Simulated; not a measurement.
Varying the input for Cs

The reference input for the program (plane-wave DFT with PAW):

```yaml
crystal:
  lattice:
    - [-3.1284650614, 3.1284650614, 3.1284650614]
    - [3.1284650614, -3.1284650614, 3.1284650614]
    - [3.1284650614, 3.1284650614, -3.1284650614]
  atoms:
    - { symbol: Cs, position: [0.0, 0.0, 0.0] }
basis:
  ecutwfc: 420
kpoints:
  mp_grid: { grid: [4, 4, 4] }
hamiltonian:
  xc: pbe
scf:
  occupations: { method: gaussian, width: 0.1 }
output:
  forces: true
  stress: true
  eigenvalues: true
```

Command:

```bash
dft run input.yaml --threads 1 --pin off --max-ram 1331MiB --backend cpu --events-out ev --progress --plain --runs-dir out
```

The run converges in 6 SCF iterations on 8 irreducible k-points: pressure -0.04 GPa, no gap.

These settings were drawn at random to show what each does; none of the numbers is a converged property of the crystal. Each trial's input is given as a difference from the reference's; energies are extrapolated to zero smearing where there is one, and pressure is positive in compression.

Trial 1:

```diff
 basis:
-  ecutwfc: 420
+  ecutwfc: 280
 scf:
+  max_iter: 80
+  convergence: { dr2_threshold: "1e-4 eV" }
```

The run converges in 6 SCF iterations on 8 irreducible k-points: energy 13.2 meV per atom above the reference, pressure -0.05 GPa, no gap. It warns that the cutoff lies under the recommended one, 420 eV for these potentials; that the SCF threshold is loose for the forces; that the SCF threshold is loose for the stress.

Trial 2:

```diff
 kpoints:
-  mp_grid: { grid: [4, 4, 4] }
+  mp_grid: { grid: [1, 4, 5], shift: [0.25, 0.25, 0.25] }
```

The run converges in 6 SCF iterations on 20 irreducible k-points: energy 67.6 meV per atom below the reference, pressure -0.05 GPa, no gap. It warns that the mesh lowers the symmetry.

Trial 3:

```diff
 basis:
-  ecutwfc: 420
+  ecutwfc: "29 Ry"
 scf:
-  occupations: { method: gaussian, width: 0.1 }
+  occupations: { method: tetrahedron_uncorrected }
 output:
+  optics: { e_range: [0, 10], sigma: 0.2 }
```

The run converges in 8 SCF iterations on 8 irreducible k-points: energy 61.0 meV per atom above the reference, pressure -0.06 GPa, no gap. It warns that the printed bands weren't solved further after the SCF; that the cutoff lies under the recommended one, 420 eV for these potentials; that optics were asked on partly filled bands.

Trial 4:

```diff
 scf:
-  occupations: { method: gaussian, width: 0.1 }
+  occupations: { method: fermi_dirac }
```

The run converges in 6 SCF iterations on 8 irreducible k-points: energy 17.6 meV per atom below the reference, pressure -0.06 GPa, no gap.

Trial 5:

```diff
-basis:
-  ecutwfc: 420
+basis: {}
+magnetization:
+  spin_polarized: true
+  initial_magnetization: 3.0
+  spin_locking: { lock_magnetization: hard }
```

The run converges in 8 SCF iterations on 8 irreducible k-points: energy 12.28 eV per atom above the reference, pressure -1.79 GPa, no gap, cell moment 3.00 μB. It warns that the SCF threshold is loose for the stress.

Trial 6:

```diff
 basis:
+  ecutrho_ratio: 5
 scf:
-  occupations: { method: gaussian, width: 0.1 }
+  occupations: { method: tetrahedron_uncorrected }
+  max_iter: 100
```

The run converges in 6 SCF iterations on 8 irreducible k-points: energy 61.0 meV per atom above the reference, pressure -0.06 GPa, no gap. It warns that the printed bands weren't solved further after the SCF.

Trial 7 (strained):

```diff
 crystal:
   lattice:
-    - [-3.1284650614, 3.1284650614, 3.1284650614]
-    - [3.1284650614, -3.1284650614, 3.1284650614]
-    - [3.1284650614, 3.1284650614, -3.1284650614]
+    - [-3.1097801566, 3.1417168206, 3.1187797221]
+    - [3.0835954302, -3.1314669806, 3.0823451556]
+    - [3.1208205087, 3.1425073327, -3.1085298821]
 hamiltonian:
+  dispersion: d3bj
 scf:
-  occupations: { method: gaussian, width: 0.1 }
+  occupations: { method: methfessel_paxton, width: "0.01 Ry" }
```

The run converges in 6 SCF iterations on 36 irreducible k-points: pressure -0.13 GPa, no gap.

Trial 8:

```diff
 kpoints:
-  mp_grid: { grid: [4, 4, 4] }
+  mp_grid: { kspacing: 1.5 }
```

The run converges in 6 SCF iterations on 1 irreducible k-point: energy 853 meV per atom below the reference, pressure 0.12 GPa, no gap.

Trial 9:

```diff
 crystal:
   lattice:
-    - [-3.1284650614, 3.1284650614, 3.1284650614]
-    - [3.1284650614, -3.1284650614, 3.1284650614]
-    - [3.1284650614, 3.1284650614, -3.1284650614]
+    - [-2.8454683439, 3.1407843637, 2.977954805]
+    - [2.9212077963, -3.1841025396, 3.0970124334]
+    - [2.7731566103, 3.111790806, -3.021272981]
 hamiltonian:
+  dispersion: rvv10
 scf:
+  max_iter: 95
```

The program refuses the input:

```text
Error: inconsistent input (hamiltonian.dispersion, hamiltonian.xc): `dispersion: rvv10` has no transferable b for PBE exchange — Sabatini et al. (2013) fitted b=6.3 to rPW86, and the PBE refits of Peng & Perdew (2017) are task-dependent (b=6.6 S22 / b=10.0 layered). Use `xc: {exchange: rpw86 …
```

Next try, with these keys changed back:

```diff
 hamiltonian:
-  dispersion: rvv10
```

The run converges in 6 SCF iterations on 36 irreducible k-points: energy 0.41 meV per atom above the reference, pressure 0.19 GPa, no gap.

Trial 10:

```diff
 kpoints:
-  mp_grid: { grid: [4, 4, 4] }
+  mp_grid: { grid: [1, 2, 2] }
 hamiltonian:
-  xc: pbe
+  xc: pw92
+  dispersion: d3bjatm
 scf:
+  mixing: { algorithm: broyden, ndim: 3 }
+  max_iter: 80
+  convergence: { dr2_threshold: "1e-7 eV" }
```

The run converges in 6 SCF iterations on 2 irreducible k-points: pressure -0.82 GPa, no gap. It warns that the dispersion damping is borrowed from another functional; that the SCF threshold is loose for the stress; that the mesh lowers the symmetry.

Time and hardware: 11 of the runs behind this needed 1.1 to 4.5 s of wall time each (median 2.1 s), on one thread (processor not recorded). Among them: PBE single point (9 runs), 1.1 to 4.3 s each; PBE+D3(BJ) single point, 4.5 s. Each time covers all that its run computed. The program was a development build.
